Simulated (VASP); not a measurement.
# GaP (F-43m) in VASP: further runs

Runs on GaP. Level: LDA. Tasks: single point.

All numbers are computed with VASP 6.6.1; they aren't measurements. Logs are shortened: lines on timing, memory, paths and dates and some standing lists are left out, and cuts for length are marked.

### 1 The undisturbed crystal

Symmetry: F-43m, No. 216, cubic system. Conventional cell: a = 5.451 Å, b = 5.451 Å, c = 5.451 Å, α = 90.00°, β = 90.00°, γ = 90.00°. Around Ga (site symmetry -43m) lie 4 P at 2.36 Å. P (site symmetry -43m) is surrounded by 4 Ga at 2.36 Å.

### 2 Single point, LDA (grid = ENCUT=400 dk=0.6 cell=3x3x2 ISMEAR=0 SIGMA=0.05 LREAL=Auto EDIFF=1e-06)

Contents of INCAR:

```
PREC = Accurate ; ENCUT = 400
EDIFF = 1E-6 ; ISMEAR = 0
SIGMA = 0.05 ; LREAL = Auto
LASPH = T ; NELM = 120
ALGO = Fast ; ISIF = 2
LWAVE = F ; LCHARG = F
GGA = CA ; NBANDS = 174
NCORE = 1 ; KPAR = 2
```

Contents of KPOINTS:

```
regular mesh
0
Gamma
  2 2 2
```

Contents of POSCAR:

```
GaP
1.0
    0.0000000000      8.1757500000      8.1757500000
    8.1757500000      0.0000000000      8.1757500000
    5.4505000000      5.4505000000      0.0000000000
Ga P
18 18
Direct
    0.0000000000      0.0000000000      0.0000000000
    0.0000000000      0.0000000000      0.5000000000
    0.0000000000      0.3333333333      0.0000000000
    0.0000000000      0.3333333333      0.5000000000
    0.0000000000      0.6666666667      0.0000000000
    0.0000000000      0.6666666667      0.5000000000
    0.3333333333      0.0000000000      0.0000000000
    0.3333333333      0.0000000000      0.5000000000
    0.3333333333      0.3333333333      0.0000000000
    0.3333333333      0.3333333333      0.5000000000
    0.3333333333      0.6666666667      0.0000000000
    0.3333333333      0.6666666667      0.5000000000
    0.6666666667      0.0000000000      0.0000000000
    0.6666666667      0.0000000000      0.5000000000
    0.6666666667      0.3333333333      0.0000000000
    0.6666666667      0.3333333333      0.5000000000
    0.6666666667      0.6666666667      0.0000000000
    0.6666666667      0.6666666667      0.5000000000
    0.2500000000      0.2500000000      0.3750000000
    0.2500000000      0.2500000000      0.8750000000
    0.2500000000      0.5833333333      0.3750000000
    0.2500000000      0.5833333333      0.8750000000
    0.2500000000      0.9166666667      0.3750000000
    0.2500000000      0.9166666667      0.8750000000
    0.5833333333      0.2500000000      0.3750000000
    0.5833333333      0.2500000000      0.8750000000
    0.5833333333      0.5833333333      0.3750000000
    0.5833333333      0.5833333333      0.8750000000
    0.5833333333      0.9166666667      0.3750000000
    0.5833333333      0.9166666667      0.8750000000
    0.9166666667      0.2500000000      0.3750000000
    0.9166666667      0.2500000000      0.8750000000
    0.9166666667      0.5833333333      0.3750000000
    0.9166666667      0.5833333333      0.8750000000
    0.9166666667      0.9166666667      0.3750000000
    0.9166666667      0.9166666667      0.8750000000
```

Potentials or basis: VASP PAW LDA potentials, release 64 (Ga_d, P).

Command:

```console
cat potpaw_LDA.64/Ga_d/POTCAR potpaw_LDA.64/P/POTCAR > POTCAR
mpirun -np 4 vasp_std > vasp.out
```

OUTCAR:

```text
PREC = Accurate
   ENCUT = 400
   EDIFF = 1E-6
   ISMEAR = 0
   LREAL = Auto
   LASPH = T
   NELM = 120
   ISIF = 2
   GGA = CA

 Found      6 irreducible k-points:

 Following reciprocal coordinates:
            Coordinates               Weight
  0.000000  0.000000  0.000000      1.000000
  0.500000  0.000000  0.000000      2.000000
  0.500000  0.500000  0.000000      1.000000
  0.000000  0.000000  0.500000      1.000000
  0.500000  0.000000  0.500000      2.000000
  0.500000  0.500000  0.500000      1.000000
   k-points           NKPTS =      6   k-points in BZ     NKDIM =      6   number of bands    NBANDS=    174
   number of dos      NEDOS =    301   number of ions     NIONS =     36
   total plane-waves  NPLWV = 320000
   dimension x,y,z NGX =    80 NGY =   80 NGZ =   50
   dimension x,y,z NGXF=   160 NGYF=  160 NGZF=  100
   ions per type =              18  18
   NGX,Y,Z   is equivalent  to a cutoff of  11.50, 11.50, 10.78 a.u.
   NGXF,Y,Z  is equivalent  to a cutoff of  23.01, 23.01, 21.57 a.u.
 SYSTEM =  unknown system
   PREC   = accura    normal or accurate (medium, high low for compatibility)
   ISTART =      0    job   : 0-new  1-cont  2-samecut
   ICHARG =      2    charge: 1-file 2-atom 10-const
   ISPIN  =      1    spin polarized calculation?
   LNONCOLLINEAR =      F non collinear calculations
   LSORBIT =      F    spin-orbit coupling
   LASPH  =      T    aspherical Exc in radial PAW
   ENCUT  =  400.0 eV  29.40 Ry    5.42 a.u.  18.86 18.86 12.57*2*pi/ulx,y,z
   NELM   =    120;   NELMIN=  2; NELMDL= -5     # of ELM steps
   EDIFF  = 0.1E-05   stopping-criterion for ELM
   LREAL  =      T    real-space projection
   EDIFFG = 0.1E-04   stopping-criterion for IOM
   NSW    =      0    number of steps for IOM
   IBRION =     -1    ionic relax: 0-MD 1-quasi-New 2-CG
   NFREE  =      0    steps in history (QN), initial steepest desc. (CG)
   ISIF   =      2    stress and relaxation
   ISYM   =      2    0-nonsym 1-usesym 2-fastsym
   POTIM  = 0.5000    time-step for ionic-motion
   TEBEG  =    0.0;   TEEND  =   0.0 temperature during run
   PSTRESS=    0.0 pullay stress
   NELECT =     324.0000    total number of electrons
   NUPDOWN=      -1.0000    fix difference up-down
   EMIN   =  10.00;   EMAX   =-10.00  energy-range for DOS
   EFERMI =   0.00;   METHOD = LEGACY
   ISMEAR =     0;   SIGMA  =   0.05  broadening in eV -4-tet -1-fermi 0-gaus
   EFERMI_NEDOS =   21; number of points for ismear=-14 and -15
   IALGO  =     68    algorithm
   IMIX   =      4    mixing-type and parameters
     AMIX     =   0.40;   BMIX     =  1.00
     AMIX_MAG =   1.60;   BMIX_MAG =  1.00
  volume/ion in A,a.u.               =      20.24       136.59
  Fermi-wavevector in a.u.,A,eV,Ry     =   1.249538  2.361284 21.243377  1.561344
  Thomas-Fermi vector in A             =   2.383574
   LORBIT       =      0    0 simple, 1 ext, 2 COOP (PROOUT), +10 PAW based schemes
   GGA     = CA    functional components
   LHFCALC =     F    Hartree Fock is set to
   AEXX    =    0.0000 exact exchange contribution
   IVDW    =     0    specifies the selected vdW correction
   LEPSILON=     F    determine dielectric tensor
   LRPA    =     F    only Hartree local field effects (RPA)
 non-spin polarized calculation
 RMM-DIIS sequential band-by-band and
 Gauss-broadening in eV      SIGMA  =   0.05
  energy-cutoff  :      400.00
  volume of cell :      728.65
 maximum number of plane-waves:     13264
 NGX is ok and might be reduce to    80
   NGX = 37   NGY = 37   NGZ = 25

 number of electron     324.0000079 magnetization

 Free energy of the ion-electron system (eV)
  ---------------------------------------------------
  ext. energy  EPLUGINS =         0.00000000
  ---------------------------------------------------
  free energy    TOTEN  =      -187.31536960 eV

  energy without entropy =     -187.31536960  energy(sigma->0) =     -187.31536960

 E-fermi :   4.7947     XC(G=0): -10.1612

 val. band max:        4.5182224610   @ k =   0.0000   0.0000   0.0000
 cond. band min:       6.0023526395   @ k =   0.5000   0.5000   0.0000
 fundamental gap:      1.4841301785
 Fermi energy:         4.7946609936

 k-point     1 :       0.0000    0.0000    0.0000
  band No.  band energies     occupation
      1     -10.2980      2.00000
      2     -10.2980      2.00000
      3     -10.2980      2.00000
      4     -10.2980      2.00000
      5     -10.2865      2.00000
      6     -10.2865      2.00000
[... 166 lines left out ...]
    173       6.4328      0.00000
    174       6.7999      0.00000

 k-point     2 :       0.5000    0.0000    0.0000
  band No.  band energies     occupation
      1     -10.3115      2.00000
      2     -10.2973      2.00000
      3     -10.2972      2.00000
      4     -10.2965      2.00000
      5     -10.2965      2.00000
      6     -10.2801      2.00000
[... 166 lines left out ...]
    173       7.1986      0.00000
    174       7.2999      0.00000

 k-point     3 :       0.5000    0.5000    0.0000
  band No.  band energies     occupation
      1     -10.3096      2.00000
      2     -10.2980      2.00000
      3     -10.2980      2.00000
      4     -10.2980      2.00000
      5     -10.2980      2.00000
      6     -10.2861      2.00000
[... 166 lines left out ...]
    173       7.1675      0.00000
    174       7.2258      0.00000

 k-point     4 :       0.0000    0.0000    0.5000
  band No.  band energies     occupation
      1     -10.2926      2.00000
      2     -10.2926      2.00000
      3     -10.2862      2.00000
      4     -10.2862      2.00000
      5     -10.2862      2.00000
      6     -10.2862      2.00000
[... 166 lines left out ...]
    173       7.2657      0.00000
    174       7.3067      0.00000

 k-point     5 :       0.5000    0.0000    0.5000
  band No.  band energies     occupation
      1     -10.2909      2.00000
      2     -10.2909      2.00000
      3     -10.2901      2.00000
      4     -10.2901      2.00000
      5     -10.2869      2.00000
      6     -10.2869      2.00000
[... 166 lines left out ...]
    173       7.8409      0.00000
    174       8.1280      0.00000

 k-point     6 :       0.5000    0.5000    0.5000
  band No.  band energies     occupation
      1     -10.2910      2.00000
      2     -10.2910      2.00000
      3     -10.2910      2.00000
      4     -10.2910      2.00000
      5     -10.2851      2.00000
      6     -10.2851      2.00000
[... 166 lines left out ...]
    173       7.9193      0.00000
    174       8.0659      0.00000

------------------------ aborting loop because EDIFF is reached ----------------------------------------

  FORCE on cell =-STRESS in cart. coord.  units (eV):
  Direction    XX          YY          ZZ          XY          YZ          ZX
  --------------------------------------------------------------------------------------
  -------------------------------------------------------------------------------------
  Total      -11.9349128    -11.9349128    -14.2479099      1.6327420      0.2071659      0.2071660
  in kB      -26.2426862    -26.2426862    -31.3285429      3.5901004      0.4555197      0.4555201
  external PRESSURE =     -27.9379718 kB  Pullay stress =       0.0000000 kB

 VOLUME and BASIS-vectors are now :
 -----------------------------------------------------------------------------
  energy-cutoff  :      400.00
  volume of cell :      728.65
      direct lattice vectors                 reciprocal lattice vectors
     0.000000000  8.175750000  8.175750000    -0.061156469  0.061156469  0.061156469
     8.175750000  0.000000000  8.175750000     0.061156469 -0.061156469  0.061156469
     5.450500000  5.450500000  0.000000000     0.091734703  0.091734703 -0.091734703

 POSITION                                       TOTAL-FORCE (eV/Angst)
 -----------------------------------------------------------------------------------
      0.00000      0.00000      0.00000         0.001856      0.001856      0.014811
      2.72525      2.72525      0.00000         0.001856      0.001856      0.014811
      2.72525      0.00000      2.72525         0.001856      0.001856      0.014811
      5.45050      2.72525      2.72525         0.001856      0.001856      0.014811
      5.45050      0.00000      5.45050         0.001856      0.001856      0.014811
      8.17575      2.72525      5.45050         0.001856      0.001856      0.014811
[... 28 lines left out ...]
      9.53838      9.53838     14.98888        -0.001856     -0.001856     -0.014811
     12.26363     12.26363     14.98888        -0.001856     -0.001856     -0.014811
 -----------------------------------------------------------------------------------
    total drift:                               -0.002716     -0.002716     -0.001992

  FREE ENERGIE OF THE ION-ELECTRON SYSTEM (eV)
  ---------------------------------------------------
  free  energy   TOTEN  =      -187.3153696030 eV

  energy  without entropy=     -187.3153696030  energy(sigma->0) =     -187.31536960
```

OSZICAR:

```text
N       E                     dE             d eps       ncg     rms          rms(c)
DAV:   1     0.410438443974E+04    0.41044E+04   -0.11467E+05  2112   0.237E+03
DAV:   2     0.793701618043E+03   -0.33107E+04   -0.32662E+04  2184   0.709E+02
DAV:   3    -0.814557463572E+02   -0.87516E+03   -0.84764E+03  2464   0.236E+02
[... 19 lines left out ...]
RMM:  23    -0.187315364397E+03   -0.29216E-05   -0.29458E-05  1119   0.215E-03    0.263E-04
RMM:  24    -0.187315366536E+03   -0.21393E-05   -0.21518E-05   784   0.174E-03    0.170E-04
RMM:  25    -0.187315367898E+03   -0.13613E-05   -0.13723E-05   634   0.149E-03    0.116E-04
RMM:  26    -0.187315368933E+03   -0.10358E-05   -0.10386E-05   582   0.129E-03    0.292E-04
RMM:  27    -0.187315369603E+03   -0.66970E-06   -0.67468E-06   558   0.117E-03
   1 F= -.18731537E+03 E0= -.18731537E+03  d E =-.429505E-15
```

stdout:

```text
POSCAR found type information on POSCAR GaP
 POSCAR found :  2 types and      36 ions
 scaLAPACK will be used
 LDA part: xc-table for (Slater(with rela. corr.)+CA(PZ))
 , standard interpolation
 POSCAR, INCAR and KPOINTS ok, starting setup
 FFT: planning ... GRIDC
 FFT: planning ... GRID_SOFT
 FFT: planning ... GRID
 WAVECAR not read
 entering main loop
```

Run time: 9.2 min. Hardware: 4 MPI ranks of Intel Xeon Platinum 8559C (Emerald Rapids), shared host; peak memory 0.49 GiB.

The run converged, but some of its settings lie outside the range that counts as converged, so its numbers aren't taken as properties of the crystal.

Results:

| Item | Value |
| --- | --- |
| Free energy | -187.3154 eV |
| Pressure | -2.8 GPa |
| Band gap on the k mesh | 1.48 eV |

Caveat: the k mesh is coarse (spacing up to 0.50 Å⁻¹), so the values aren't converged; the result breaks the symmetry of the cell; the run breaks the cell's symmetry a little.

### 3 Single point, LDA (grid = ENCUT=340 dk=0.45 cell=3x3x2 ISMEAR=0 SIGMA=0.05 LREAL=Auto EDIFF=1e-06)

Edit INCAR of step 2 so:

```diff
@@ -1,2 +1,2 @@
-PREC = Accurate ; ENCUT = 400
+PREC = Accurate ; ENCUT = 340
 EDIFF = 1E-6 ; ISMEAR = 0
```

Contents of KPOINTS:

```
regular mesh
0
Gamma
  2 2 3
```

POSCAR is that of step 2.

Potentials or basis: VASP PAW LDA potentials, release 64 (Ga_d, P).

Command:

```console
cat potpaw_LDA.64/Ga_d/POTCAR potpaw_LDA.64/P/POTCAR > POTCAR
mpirun -np 4 vasp_std > vasp.out
```

Wall time 7 min (4 MPI ranks of Intel Xeon Platinum 8559C (Emerald Rapids), shared host); peak memory 0.4 GiB.

The run converged, but some of its settings lie outside the range that counts as converged, so its numbers aren't taken as properties of the crystal.

What came out:

| Property | Result |
| --- | --- |
| Free energy | -187.6654 eV |
| Pressure | -2.7 GPa |
| Band gap on the k mesh | 1.49 eV |

Caveat: the cutoff is under 1.25 times the usual one of these potentials, so pressure, stress and relaxed cells hold a basis-set (Pulay) error; an odd mesh through Γ misses points on the zone boundary, where band edges often lie.
